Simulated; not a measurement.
LiZn$_{3}$: pressure against volume

LiZn$_{3}$, P-6m2, a = 2.786 Å, c = 8.831 Å. The structure is a Materials Project entry; whether it is the stable form wasn't checked. The program: PBE, PAW, 420 eV, Γ-centred 18×18×6 mesh on 4 atoms, Gaussian smearing 0.10 eV; no spin polarisation. Shape and atoms are relaxed at each volume; pressure is positive in compression.

```
V (Å³/atom) P (GPa)
     13.057        ?
     13.502     6.24
     13.947     3.75
     14.392     1.69
     14.838     0.00
     15.283    -1.39
     15.728    -2.55
     16.321    -3.82
```

Question: Take V0 = 14.838 Å³/atom, fit the third-order Birch–Murnaghan form to the other rows, and predict the missing pressure.

Answer: With the Eulerian strain f = ½[(V0/V)^(2/3) − 1] and y = P/[3f(1 + 2f)^(5/2)], the form is the line y = B0 + 1.5 B0 (B0′ − 4) f. Rows (f, y): 0.03246, 54.8; 0.02107, 53.5; 0.01028, 52.1; -0.00975, 49.9; -0.01904, 49.2; -0.03077, 48.5. Means f = 0.0007083, y = 51.333; Σ(Δf)² = 0.003005, ΣΔfΔy = 0.3078; the slope is their ratio. y = 51.26 + 102.5 f GPa, so B0 = 51.3 GPa and B0′ = 4 + 2 × (102.5)/(3 × 51.26) = 5.33. At V = 13.057, f = 0.04449, y = 55.82 and P = 9.22 GPa. The run gave 9.23 GPa, so the fit is 0.01 GPa too low, within the rms miss on the fitted rows (0.02 GPa).

Cost: 8 runs of about 9.3 core-minutes in all, on Arm Neoverse V2 (shared hosts).